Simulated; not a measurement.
# BePd: one contact scaled

The task here is to estimate one member of a computed series from the others.

Computed with an electronic-structure code (DFT PBE, with the methods named in each step, unless a step's input says otherwise).

5 further runs of the same task are left out: 5 for a broken database entry.

## Starting point

The structure is cubic, space group Pm-3m (No. 221). The conventional cell has a = 2.813 Å, b = 2.813 Å, c = 2.813 Å, α = 90.00°, β = 90.00°, γ = 90.00°. Be (site symmetry m-3m) is surrounded by 8 Pd at 2.44 Å. Pd (site symmetry m-3m) has 8 Be at 2.44 Å as nearest neighbours.

Structure file:

```cif
data_structure
_symmetry_space_group_name_H-M 'Pm-3m'
_symmetry_Int_Tables_number 221
_cell_length_a 2.8130
_cell_length_b 2.8130
_cell_length_c 2.8130
_cell_angle_alpha 90.000
_cell_angle_beta 90.000
_cell_angle_gamma 90.000
_cell_volume 22.26
loop_
_atom_site_label
_atom_site_type_symbol
_atom_site_symmetry_multiplicity
_atom_site_Wyckoff_symbol
_atom_site_fract_x
_atom_site_fract_y
_atom_site_fract_z
_atom_site_occupancy
Be1 Be 1 a 0.00000 0.00000 0.00000 1
Pd1 Pd 1 b 0.50000 0.50000 0.50000 1
```

The file gives the conventional cell by its symmetry; the runs use the cell typed in the input.

Atoms are numbered in the order of the input: Be1, Pd2.

The first run:

File input.yaml:

```yaml
crystal:
  lattice:
    - [2.813, 0.0, 0.0]
    - [0.0, 2.813, 0.0]
    - [0.0, 0.0, 2.813]
  atoms:
    - { symbol: Be, position: [0.0, 0.0, 0.0] }
    - { symbol: Pd, position: [0.5, 0.5, 0.5] }
kpoints:
  mp_grid: { grid: [11, 11, 11] }
scf:
  occupations: { method: fermi_dirac, width: 0.05 }
hamiltonian:
  xc: pbe
  pseudopotentials: { kind: all_electron, lapw: { basis_error: 0.001 } }
output:
  forces: true
  stress: true
  eigenvalues: true
  populations: true
```

Run with:

```
> dft run input.yaml --threads 1 --pin off --max-ram 2048MiB --backend cpu --events-out ev --progress --plain --runs-dir out
```

Steps of the session up to this table: The bond as given, LAPW; Shortest bond scaled by 1, norm-conserving; Shortest bond scaled by 0.88, LAPW; Shortest bond scaled by 0.76, LAPW; Shortest bond scaled by 0.64, LAPW.

One of the session's tables, all rows but one given; the rest of the session is left out.

```
         method  length (Å)  F from the given length (eV/cell)  force along the bond (eV/Å)  pressure (GPa)  largest force (eV/Å)
           LAPW       1.559                              3.746                       14.855           65.45                14.855
           LAPW       1.851                              1.082                        5.074           25.59                 5.074
           LAPW       2.144                              0.202                        1.527            7.87                 1.527
           LAPW       2.436                                  ?                            ?               ?                     ?
            PAW       1.559                              3.749                       14.918           65.67                14.918
            PAW       1.851                              1.081                        5.071           25.60                 5.071
            PAW       2.144                              0.202                        1.525            7.90                 1.525
            PAW       2.436                              0.000                        0.000            2.91                 0.000
norm-conserving       2.436                              0.000                        0.000            2.99                 0.000
```

Estimate the missing values for LAPW, 2.436.

The run gave: F from the given length (eV/cell): 0.000; force along the bond (eV/Å): 0.000; pressure (GPa): 2.87; largest force (eV/Å): 0.000.

Limits of these values: Rows by PAW come from runs of the same series that aren't printed here. Warnings in the runs' records: gradients without spin orbit.

Time and hardware: 9 timed runs behind this (inputs of 2 atoms) needed 1.9 to 46 s of wall time each (median 5.4 s), on one thread of Intel Xeon Platinum 8488C (Sapphire Rapids). The hosts were shared, and the program was a development build.
